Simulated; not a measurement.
A plane-wave DFT run (scalar-relativistic PAW potentials unless the input names others): input and command.

```yaml
crystal:
  lattice:
    - [5.3722741164, 0.0, 0.0]
    - [0.0, 5.3722741164, 0.0]
    - [0.0, 0.0, 5.4768913795]
  atoms:
    - { symbol: Cs, position: [0.0, 0.0, 0.0] }
    - { symbol: Hg, position: [0.5, 0.5, 0.5] }
    - { symbol: Cl, position: [0.0, 0.5, 0.5] }
    - { symbol: Cl, position: [0.5, 0.0, 0.5] }
    - { symbol: Cl, position: [0.5, 0.5, 0.0] }
kpoints:
  mp_grid: { grid: [10, 10, 10] }
hamiltonian:
  xc: pbe
scf:
  occupations: { method: gaussian, width: 0.1 }
  n_extra_bands: 4
output:
  forces: true
  eigenvalues: true
  stress: true
accuracy: high
```

```bash
dft run input.yaml --threads 1 --pin off --max-ram 2560MiB --backend cpu --events-out ev --progress --plain --runs-dir out
```

Abridged log:
```
scf.n_extra_bands = 4 over 25 filled bands (N_el = 50.0): the run solves 29 bands
Pseudopotentials: kind: paw
Pseudopotential: Cs, paw, valence charge 9, recommended cutoff 420 eV (normal)
Pseudopotential: Hg, paw, valence charge 20, recommended cutoff 420 eV (normal)
Pseudopotential: Cl, paw, valence charge 7, recommended cutoff 420 eV (normal)
Functional definition: PBE
Crystal: 5 atoms, lattice volume = 158.070 Å³
Basis set: ecut = 420 eV, 3067 PW (Γ), exchange–correlation on 90×90×90 points (8 copies of the dense FFT grid, shifted against one another)
Bands: 29, of which v1, the nominal top of the filled ones, is band 25 counted from 1 (24 counted from 0)
Symmetry: 16 space group operations
Space group: P4/mmm (ITA 123), of the structure as read, at distance tolerance 5.4e-5 Å
k-points: 126 of 1000
Initial density: superposition of atomic densities (neutral atoms: chi_scale 0, normalization atom), corrected by the library's trained network
Initial wavefunctions: pseudopotential atomic-orbital guess
Functional: x = pbe(κ = 0.804, μ = 0.21951497), c = pbe(β = 0.06672455)
SCF iter   1: F=—  HF=-22728.593755 eV  |F-HF|=—  |Δ(HF+E_count)|=         —  Δρ=4.81e-4  dr2=4.07e-4  ethr=1.77e-3  ⟨swp⟩=6.8  Hψ=16151  notcnv=0
SCF iter   2: F=—  HF=-22728.595479 eV  |F-HF|=—  |Δ(HF+E_count)|=   1.72e-3  Δρ=1.88e-4  dr2=2.99e-5  ethr=8.15e-7  ⟨swp⟩=3.0  Hψ=9307  notcnv=0
SCF iter   3: F=—  HF=-22728.595495 eV  |F-HF|=—  |Δ(HF+E_count)|=   1.66e-5  Δρ=9.19e-5  dr2=6.91e-6  ethr=5.99e-8  ⟨swp⟩=2.7  Hψ=6740  notcnv=0
SCF iter   4: F=—  HF=-22728.595504 eV  |F-HF|=—  |Δ(HF+E_count)|=   9.05e-6  Δρ=1.64e-5  dr2=7.35e-7  ethr=1.38e-8  ⟨swp⟩=2.0  Hψ=5988  notcnv=0
SCF iter   5: F=—  HF=-22728.595505 eV  |F-HF|=—  |Δ(HF+E_count)|=   2.86e-7  Δρ=5.99e-6  dr2=2.39e-7  ethr=1.47e-9  ⟨swp⟩=2.2  Hψ=5630  notcnv=0
SCF iter   6: F=-22728.595505 eV  HF=-22728.595505 eV  |F-HF|=1.28e-8  |Δ(HF+E_count)|=   6.51e-8  Δρ=3.19e-6  dr2=3.32e-8  ethr=2.00e-10  ⟨swp⟩=6.1  Hψ=15467  notcnv=0
SCF iter   7: F=—  HF=-22728.595505 eV  |F-HF|=—  |Δ(HF+E_count)|=   6.12e-9  Δρ=7.14e-7  dr2=1.42e-9  ethr=6.64e-11  ⟨swp⟩=2.3  Hψ=5895  notcnv=0
SCF iter   8: F=—  HF=-22728.595505 eV  |F-HF|=—  |Δ(HF+E_count)|=  7.31e-10  Δρ=1.93e-7  dr2=1.24e-10  ethr=2.84e-12  ⟨swp⟩=2.1  Hψ=5913  notcnv=0
SCF iter   9: F=-22728.595505 eV  HF=-22728.595505 eV  |F-HF|=3.27e-11  |Δ(HF+E_count)|=  1.75e-10  Δρ=7.07e-8  dr2=1.39e-11  ethr=1.00e-12  ⟨swp⟩=4.0  Hψ=13029  notcnv=0
SCF 1 converged in 9 iterations: F = -22728.595505 eV  dr2 = 1.39e-11
SCF converged after 9 iterations
Free energy (F): -22728.595505 eV
Harris-Foulkes:  -22728.595505 eV  (|F-HF|=3.27e-11)
Internal energy: -22728.593042 eV  (E = F + TS)
E sigma→0 (E₀):  -22728.594273 eV
Entropy (-TS):   -0.002462 eV (-0.492 meV/atom)
Fermi energy:    3.623815 eV
--- Forces (eV/Å), atoms counted from 1 ---
  atom   1  Cs     0.00000000     0.00000000     0.00000000
  atom   2  Hg     0.00000000     0.00000000     0.00000000
  atom   3  Cl     0.00000000     0.00000000     0.00000000
  atom   4  Cl     0.00000000     0.00000000     0.00000000
  atom   5  Cl     0.00000000     0.00000000     0.00000000
--- Stress (GPa, compression-positive) ---
        0.002294       0.000000       0.000000
        0.000000       0.002294       0.000000
        0.000000       0.000000      -0.424067
  P = ⅓ Tr σ = -0.1398 GPa (-1.398 kbar)
```

Apart from outputs and the relaxation, which only the reference makes, the input differs from a reference run on usual settings in scf.n_extra_bands: not typed → 4; accuracy: not typed → "high"; kpoints.mp_grid.grid: [8, 8, 8] → [10, 10, 10]; basis.ecutwfc: 420 → not typed. The reference, at the same geometry, ended its own course with pressure -0.14 GPa, largest force 0.000 eV/Å, no gap on the mesh. This run converged in 9 SCF iterations with an energy at zero smearing within 0.01 meV/atom of the reference's, pressure -0.14 GPa, largest force 0.000 eV/Å, no gap on the mesh.

Time: 41 s on 1 thread of Arm Neoverse V1, on a shared host, peak memory 0.69 GiB.